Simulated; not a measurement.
LiCd: computed properties

These are results of DFT PBE, scalar-relativistic, plane waves, PAW, not measurements.

Plane waves to 420 eV, a k mesh through Γ of 12×12×12 on the computed 4-atom cell and Gaussian smearing (0.10 eV); no spin polarisation.

The structure is relaxed at this level of theory with its symmetry kept. Whether it is the stable form of this composition wasn't checked.

The structure is cubic, space group Fd-3m (No. 227). Conventional cell: a = 6.733 Å, b = 6.733 Å, c = 6.733 Å, α = 90.00°, β = 90.00°, γ = 90.00°. Li (site symmetry -43m) has 4 Li at 2.92 Å and 4 Cd at 2.92 Å as nearest neighbours. Cd (site symmetry -43m) is surrounded by 4 Li at 2.92 Å and 4 Cd at 2.92 Å.

| Item | Value |
| --- | --- |
| Volume per atom | 128.7 bohr³ |
| Formation energy from the elements' standard states (uncorrected) | -0.260 eV/atom |
| Kohn–Sham band gap | none (metal) |
| Density of states at the Fermi level | 1.36 states/eV per cell |
| Bader charges (e) | Li (2 in the cell) 0.83, Cd (2 in the cell) -0.83 |

Cost: 1 run of about 1.3 core-minutes, on Intel Xeon Platinum 8259CL (Skylake/Cascade Lake) (shared hosts).